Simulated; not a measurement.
SrC2:

```
Sr C
1.0
    -2.05715    2.05715    3.38300
     2.05715   -2.05715    3.38300
     2.05715    2.05715   -3.38300
Sr C
1 2
Direct
  0.00000 0.00000 0.00000
  0.58800 0.58800 0.00000
  0.41200 0.41200 0.00000
```

Base run:

```yaml
Program: an electronic-structure code
Functional: LDA
Potentials_or_basis: all-electron LAPW, scalar-relativistic
Cutoff: 692 eV (chosen from the basis error)
Basis_error_allowed: 0.002 eV/atom
k_mesh: 9 × 9 × 9
Occupations: fermi-dirac, width 0.05 eV
Spin: no spin polarisation
```

Its results: band gap on the k mesh 1.82 eV, indirect (least direct gap 2.58 eV); pressure 2.5 GPa; largest force 5.996 eV/Å.

Question: The run is repeated on the same cell with these changes: functional from LDA to r2SCAN. What comes out?

Answer: Band gap on the k mesh 2.31 eV, indirect (least direct gap 3.07 eV); pressure 5.9 GPa; largest force 5.927 eV/Å.

r2SCAN gives the wider gap, since meta-GGAs in the generalised Kohn-Sham scheme recover part of the derivative discontinuity.

Caveats: forces of over 1 eV/Å show positions far from the minimum, so gaps and moduli don't describe the material at rest.

A k mesh can miss the band edges.

Wall time of the runs with 3 atoms in the input: LDA band structure, 63 s; r2SCAN band structure, 69 s. They ran on 2 threads of Intel Xeon Platinum 8375C (Ice Lake). Each time covers all that its run computed. The hosts were shared with other jobs. The program was a development build.
